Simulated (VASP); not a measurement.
YbSe under changes of volume

One of the cells (25.749 Å³/atom); the others are scaled copies at fixed shape and fractional positions:

```
Yb Se
1.0
     0.00000    2.95293    2.95293
     2.95293    0.00000    2.95293
     2.95293    2.95293    0.00000
Yb Se
1 1
Direct
  0.00000 0.00000 0.00000
  0.50000 0.50000 0.50000
```

- Program: VASP 6.6.1
- Functional: PBE
- Potentials or basis: VASP PAW PBE potentials, release 64 (Yb, Se)
- Cutoff: 520 eV
- k mesh: 8 × 8 × 8
- Occupations: fermi-dirac, width 0.05 eV
- Spin: collinear spin, ferromagnetic start
- Starting moments: [1.0, 0.0] μB

| volume (Å³/atom) | energy over the lowest point (meV/atom) | pressure (GPa) |
| --- | --- | --- |
| 23.729 | ? | ? |
| 24.234 | 3.62 | 1.8 |
| 24.739 | 0.00 | 0.5 |
| 25.749 | 2.77 | -1.8 |
| 26.254 | 8.51 | -2.3 |
| 26.759 | 16.77 | -3.7 |

Problem. What does the run at 23.729 Å³/atom give?

Solution. Energy over the lowest point 11.14 meV/atom; pressure 3.0 GPa.

Worked out: A Birch-Murnaghan fit of order 3 (a polynomial in V^(-2/3)) to the other rows has its minimum at 25.02 Å³/atom with B0 = V·E''(V) = 51 GPa and B' = 4.2. It gives 11.08 meV/atom at 23.729 Å³/atom, against the run's 11.14, and -dE/dV = 3.0 GPa, against 3.0.

Energies are extrapolated to zero smearing.

Caveats: without U or exact exchange the f levels are misplaced, which can close gaps and shift moments and volumes.

Cost: 6 timed runs behind this (PBE equation of state; inputs of 2 atoms) took 1.8 to 3.5 min of wall time each (median 2.1 min), on one MPI rank of AMD EPYC 9R45 (Zen 5). Launch command: `mpirun -np 1 vasp_std > vasp.out`. The hosts were shared with other jobs, which can slow a run.
